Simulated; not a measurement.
**C with a defect (Mn on a C site): a single-point run**

Wanted: field gradients for C with a defect (Mn on a C site).

Computed with an electronic-structure code (DFT, PBE, plane-wave PAW, default files, scalar-relativistic, unless a step's input says otherwise).

### Step 1. The structure to begin with

It takes space group F-43m (No. 216, cubic). The conventional cell has a = 10.700 Å, b = 10.700 Å, c = 10.700 Å, α = 90.00°, β = 90.00°, γ = 90.00°. Around Mn (site symmetry -43m) lie 4 C at 1.54 Å. C (site symmetry m) is surrounded by 4 C at 1.54 Å. C (site symmetry 3m) is surrounded by 4 C at 1.54 Å. Around C (site symmetry 2mm) lie 4 C at 1.54 Å. Around C (site symmetry 3m) lie 1 Mn at 1.54 Å and 3 C at 1.54 Å. Only part of the 10 independent sites is listed.

The input asks for a charge of -2 e on the cell.

Structure file:

```xyz
54
Lattice="0.0000 5.3501 5.3501 5.3501 0.0000 5.3501 5.3501 5.3501 0.0000" Properties=species:S:1:pos:R:3 pbc="T T T"
Mn    0.0000    0.0000    0.0000
C     1.7834    1.7834    0.0000
C     3.5667    3.5667    0.0000
C     1.7834    0.0000    1.7834
C     3.5667    1.7834    1.7834
C     5.3501    3.5667    1.7834
C     3.5667    0.0000    3.5667
C     5.3501    1.7834    3.5667
C     7.1335    3.5667    3.5667
C     0.0000    1.7834    1.7834
C     1.7834    3.5667    1.7834
C     3.5667    5.3501    1.7834
C     1.7834    1.7834    3.5667
C     3.5667    3.5667    3.5667
C     5.3501    5.3501    3.5667
C     3.5667    1.7834    5.3501
C     5.3501    3.5667    5.3501
C     7.1335    5.3501    5.3501
C     0.0000    3.5667    3.5667
C     1.7834    5.3501    3.5667
C     3.5667    7.1335    3.5667
C     1.7834    3.5667    5.3501
C     3.5667    5.3501    5.3501
C     5.3501    7.1335    5.3501
C     3.5667    3.5667    7.1335
C     5.3501    5.3501    7.1335
C     7.1335    7.1335    7.1335
C     0.8917    0.8917    0.8917
C     2.6751    2.6751    0.8917
C     4.4584    4.4584    0.8917
C     2.6751    0.8917    2.6751
C     4.4584    2.6751    2.6751
C     6.2418    4.4584    2.6751
C     4.4584    0.8917    4.4584
C     6.2418    2.6751    4.4584
C     8.0252    4.4584    4.4584
C     0.8917    2.6751    2.6751
C     2.6751    4.4584    2.6751
C     4.4584    6.2418    2.6751
C     2.6751    2.6751    4.4584
C     4.4584    4.4584    4.4584
C     6.2418    6.2418    4.4584
C     4.4584    2.6751    6.2418
C     6.2418    4.4584    6.2418
C     8.0252    6.2418    6.2418
C     0.8917    4.4584    4.4584
C     2.6751    6.2418    4.4584
C     4.4584    8.0252    4.4584
C     2.6751    4.4584    6.2418
C     4.4584    6.2418    6.2418
C     6.2418    8.0252    6.2418
C     4.4584    4.4584    8.0252
C     6.2418    6.2418    8.0252
C     8.0252    8.0252    8.0252
```

### Step 2. Input and run

Input file input.yaml:

```yaml
crystal:
  lattice:
    - [0.0, 5.35011, 5.35011]
    - [5.35011, 0.0, 5.35011]
    - [5.35011, 5.35011, 0.0]
  atoms:
    - { symbol: Mn, position: [0.0, 0.0, 0.0], spin: 5.0 }
    - { symbol: C, position: [0.0, 0.0, 0.3333333333] }
    - { symbol: C, position: [0.0, 0.0, 0.6666666667] }
    - { symbol: C, position: [0.0, 0.3333333333, 0.0] }
    - { symbol: C, position: [0.0, 0.3333333333, 0.3333333333] }
    - { symbol: C, position: [0.0, 0.3333333333, 0.6666666667] }
    - { symbol: C, position: [0.0, 0.6666666667, 0.0] }
    - { symbol: C, position: [0.0, 0.6666666667, 0.3333333333] }
    - { symbol: C, position: [0.0, 0.6666666667, 0.6666666667] }
    - { symbol: C, position: [0.3333333333, 0.0, 0.0] }
    - { symbol: C, position: [0.3333333333, 0.0, 0.3333333333] }
    - { symbol: C, position: [0.3333333333, 0.0, 0.6666666667] }
    - { symbol: C, position: [0.3333333333, 0.3333333333, 0.0] }
    - { symbol: C, position: [0.3333333333, 0.3333333333, 0.3333333333] }
    - { symbol: C, position: [0.3333333333, 0.3333333333, 0.6666666667] }
    - { symbol: C, position: [0.3333333333, 0.6666666667, 0.0] }
    - { symbol: C, position: [0.3333333333, 0.6666666667, 0.3333333333] }
    - { symbol: C, position: [0.3333333333, 0.6666666667, 0.6666666667] }
    - { symbol: C, position: [0.6666666667, 0.0, 0.0] }
    - { symbol: C, position: [0.6666666667, 0.0, 0.3333333333] }
    - { symbol: C, position: [0.6666666667, 0.0, 0.6666666667] }
    - { symbol: C, position: [0.6666666667, 0.3333333333, 0.0] }
    - { symbol: C, position: [0.6666666667, 0.3333333333, 0.3333333333] }
    - { symbol: C, position: [0.6666666667, 0.3333333333, 0.6666666667] }
    - { symbol: C, position: [0.6666666667, 0.6666666667, 0.0] }
    - { symbol: C, position: [0.6666666667, 0.6666666667, 0.3333333333] }
    - { symbol: C, position: [0.6666666667, 0.6666666667, 0.6666666667] }
    - { symbol: C, position: [0.0833333333, 0.0833333333, 0.0833333333] }
    - { symbol: C, position: [0.0833333333, 0.0833333333, 0.4166666667] }
    - { symbol: C, position: [0.0833333333, 0.0833333333, 0.75] }
    - { symbol: C, position: [0.0833333333, 0.4166666667, 0.0833333333] }
    - { symbol: C, position: [0.0833333333, 0.4166666667, 0.4166666667] }
    - { symbol: C, position: [0.0833333333, 0.4166666667, 0.75] }
    - { symbol: C, position: [0.0833333333, 0.75, 0.0833333333] }
    - { symbol: C, position: [0.0833333333, 0.75, 0.4166666667] }
    - { symbol: C, position: [0.0833333333, 0.75, 0.75] }
    - { symbol: C, position: [0.4166666667, 0.0833333333, 0.0833333333] }
    - { symbol: C, position: [0.4166666667, 0.0833333333, 0.4166666667] }
    - { symbol: C, position: [0.4166666667, 0.0833333333, 0.75] }
    - { symbol: C, position: [0.4166666667, 0.4166666667, 0.0833333333] }
    - { symbol: C, position: [0.4166666667, 0.4166666667, 0.4166666667] }
    - { symbol: C, position: [0.4166666667, 0.4166666667, 0.75] }
    - { symbol: C, position: [0.4166666667, 0.75, 0.0833333333] }
    - { symbol: C, position: [0.4166666667, 0.75, 0.4166666667] }
    - { symbol: C, position: [0.4166666667, 0.75, 0.75] }
    - { symbol: C, position: [0.75, 0.0833333333, 0.0833333333] }
    - { symbol: C, position: [0.75, 0.0833333333, 0.4166666667] }
    - { symbol: C, position: [0.75, 0.0833333333, 0.75] }
    - { symbol: C, position: [0.75, 0.4166666667, 0.0833333333] }
    - { symbol: C, position: [0.75, 0.4166666667, 0.4166666667] }
    - { symbol: C, position: [0.75, 0.4166666667, 0.75] }
    - { symbol: C, position: [0.75, 0.75, 0.0833333333] }
    - { symbol: C, position: [0.75, 0.75, 0.4166666667] }
    - { symbol: C, position: [0.75, 0.75, 0.75] }
magnetization:
  spin_polarized: true
total_charge: -2
kpoints:
  mp_grid: { grid: [3, 3, 3] }
scf:
  occupations: { method: fermi_dirac, width: 0.01 }
  max_iter: 75
hamiltonian:
  xc: pbe
  pseudopotentials: { kind: paw }
output:
  forces: true
  stress: true
  populations: true
  efg: { quadrupole_moments_barn: { Mn: 0.33 }, contact_densities: true }
basis:
  ecutwfc: "120 eV"
```

Launch:

```console
> dft run input.yaml --threads 1 --pin off --max-ram 3072MiB --backend cpu --events-out ev --progress --plain --runs-dir out
```

What happens when this is run?

The program finished normally, with warnings (cutoff below recommended, seeded moment not kept). It gives a pressure of 27 GPa and a largest force of 3.2 eV/Å, which is large; a structure far from rest gives such values too, whatever the setting.

In the input, basis.ecutwfc is 120 eV. The cutoff lies far under what these potentials need. The potentials' recommended cutoff is 420 eV.

To check: delete basis.ecutwfc (the default then holds).

Time and hardware: of two timed runs behind this (inputs of 54 atoms), the shorter took 36 s of wall time and the longer 2 min, on one thread of Arm Neoverse V2. The hosts were shared with other jobs. The program was a development build.
